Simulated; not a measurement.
**BP under changes of volume**

One of the cells (11.643 Å³/atom); the others are scaled copies at fixed shape and fractional positions:

```
CELL_PARAMETERS angstrom
3.18832 0.00000 0.00000
-1.59416 2.76116 0.00000
0.00000 0.00000 5.29007
ATOMIC_POSITIONS crystal
P 0.33333 0.66667 0.37459
P 0.66667 0.33333 0.87459
B 0.33333 0.66667 0.00041
B 0.66667 0.33333 0.50041
```

Measurements of this composition are mostly on another form, of space group No. 216.

```yaml
Program: an electronic-structure code
Functional: r2SCAN
Potentials_or_basis: all-electron LAPW, scalar-relativistic
Cutoff: 256 eV (chosen from the basis error)
Basis_error_allowed: 0.002 eV/atom
k_mesh: 10 × 10 × 5
Occupations: fermi-dirac, width 0.05 eV
Spin: no spin polarisation
```

```csv
volume (Å³/atom),energy over the lowest point (meV/atom),pressure (GPa),gap on the mesh (eV),largest force (eV/Å)
10.944,26.42,12.3,1.07,0.043
11.177,11.77,8.0,1.16,0.029
11.410,3.15,4.0,1.25,0.016
11.643,0.00,0.4,1.33,0.004
11.876,1.81,-2.8,1.39,0.008
12.108,?,?,?,?
12.341,18.64,-8.5,1.45,0.029
```

Task: What does the run at 12.108 Å³/atom give?

Result: Energy over the lowest point 8.17 meV/atom; pressure -5.8 GPa; gap on the mesh 1.42 eV; largest force 0.019 eV/Å.

Worked out: A Birch-Murnaghan fit of order 3 (a polynomial in V^(-2/3)) to the other rows has its minimum at 11.67 Å³/atom with B0 = V·E''(V) = 170 GPa and B' = 3.7 at fixed shape and positions, which overstates the stiffness. It gives 8.15 meV/atom at 12.108 Å³/atom, against the run's 8.17, and -dE/dV = -5.8 GPa, against -5.8. A parabola through the other rows of the gap, of slope 1.83 eV per unit of ln V there, gives 1.42 eV, against the run's 1.42.

Energies are extrapolated to zero smearing.

Caveats: an odd mesh through Γ misses points on the zone boundary, where band edges often lie.

Cost: 7 timed runs behind this (r2SCAN single point; inputs of 4 atoms) needed 9.4 to 9.8 s of wall time each (median 9.6 s), on 2 threads of Arm Neoverse V1. Launch command: `dft run input.yaml --threads 2 --pin off --max-ram 6144MiB --backend cpu --events-out ev --progress --plain --runs-dir out`. The hosts were shared with other jobs. The program was a development build.
